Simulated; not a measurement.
Strain response of CrB

These are results of an electronic-structure code, DFT r2SCAN, scalar-relativistic, plane waves, PAW, not measurements. Run with 500 eV cutoff, 12×6×12 k-mesh, Gaussian smearing of 0.10 eV, no spin polarisation.

The relaxed crystal:

```xyz
8
Lattice="2.9039 0.0000 0.0000 0.0000 7.7952 0.0000 0.0000 0.0000 2.9011" Properties=species:S:1:pos:R:3 pbc="T T T"
Cr    0.0000    1.1325    0.7253
Cr    1.4520    2.7651    2.1758
Cr    1.4520    5.0301    0.7253
Cr    0.0000    6.6628    2.1758
B     0.0000    3.3907    0.7253
B     1.4520    0.5069    2.1758
B     1.4520    7.2883    0.7253
B     0.0000    4.4045    2.1758
```

Deformation: uniaxial strain along c, with the lengths of a and b and the atoms relaxed and the angles held, all within the symmetry that the strain leaves. Energies are extrapolated to zero smearing. Stress is positive in compression, on the Cartesian axes of the cell above.

```tsv
strain (%)	ΔE (meV/atom)	a (Å)	b (Å)	c (Å)	σxx (GPa)	σyy (GPa)	σzz (GPa)
-4.0	24.4	2.937	7.856	2.785	0.00	-0.01	23.99
-2.0	6.0	2.920	7.825	2.843	0.00	0.01	11.62
+0.0	0.0	2.904	7.795	2.901	0.01	-0.03	0.07
+2.0	5.5	2.889	7.769	2.959	0.00	0.00	-10.78
+4.0	21.6	2.875	7.746	3.017	0.00	-0.01	-20.43
```

Wall time of the runs with 8 atoms in the input, where recorded: r2SCAN single point, 76 s; r2SCAN cell relaxation (4 runs), 4.9 to 7.3 min each. They ran on one thread of Arm Neoverse V1. This isn't a like-for-like benchmark. The hosts were shared, and the program was a development build.
